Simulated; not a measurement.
What does this script print? It uses the Python package of the program (0.2.0).

`xc.py`
```python
"""Functional comparison for LiHg (totals differ with the potentials too)."""

import dft as az
import numpy as np

vectors = np.array([
    [3.287, 0.0, 0.0],
    [0.0, 3.287, 0.0],
    [0.0, 0.0, 3.287],
])
system = (
    az.Lattice.of(vectors)
    .atom("Li", [0.0, 0.0, 0.0])
    .atom("Hg", [0.5, 0.5, 0.5])
)

calc = system.calculation()
calc = calc.occupations(az.OccupationsMethod.COLD, width=0.1)
calc = calc.kpoints(mesh=(7, 7, 7), center="gamma")
calc = calc.stress()
calc = calc.band_table()

rows = []
for value in ["r2scan", "rpbe", "lda", "blyp"]:
    r = calc.functional(value).run(threads=1, backend="cpu").report
    rows.append((value, r["free_energy_ev"] / len(r["lattice"]["sites"]), r["n_iterations"], sum(r["stress_gpa"][i][i] for i in range(3)) / 3, r["gap_by_band_count_ev"], r["n_kpoints"]))

print("  functional   F/atom (eV)    iterations       P (GPa)  gap by band count (eV)      k-points")
for row in rows:
    print(f"{str(row[0]):>12s}  {row[1]:12.5f}  {row[2]:12d}  {row[3]:12.3f}  {row[4]:22.3f}  {row[5]:12d}")
```

```console
$ python xc.py
DeckWarning: basis.ecutwfc = 500 eV, auto-derived from the records' recommended cutoffs: set by Li (their level for a meta-GGA)
DeckWarning: basis.ecutwfc = 420 eV, auto-derived from the records' recommended cutoffs: set by Li (normal level)
  functional   F/atom (eV)    iterations       P (GPa)  gap by band count (eV)      k-points
      r2scan   -7016.86872             6        -0.035                  -7.498            20
        rpbe   -7017.08727             5         3.429                  -7.101            20
         lda   -6862.50496             6        -3.554                  -6.966            20
        blyp   -7023.30973             6         4.473                  -6.934            20
```
(Warnings from the package without file and line.)

From lowest to highest: LDA (-3.6 GPa), r2SCAN (0.0 GPa), RPBE (3.4 GPa) and BLYP (4.5 GPa). At a fixed cell a lower pressure usually means a smaller equilibrium volume, so LDA prefers the smallest cell and BLYP the largest.

Reading the output:
- BLYP can be off by several per cent in the lattices of metals, and by several GPa in the pressure at a fixed cell.
- For a metal this k-point mesh is coarse: on a finer one energies can move by several to tens of meV an atom and pressures by half a GPa or more, differences at one mesh by less.
- A gap by band count of zero or less means overlapping bands, a metal, and at an odd count of electrons it is no gap at all.
- Pressure is positive in compression.
- The structure is a deposited one; some such entries were measured under pressure or heat, so a shift against it needn't be the functional's error alone.
- Levels are Kohn-Sham eigenvalues on this mesh, without spin-orbit coupling.
- Total energies of different functionals can't be compared; pressures, moments and gaps at this one structure can.
- Cost: about 2.5 core-seconds.

(Lines on the test bed's own set-up are left out of the output.)
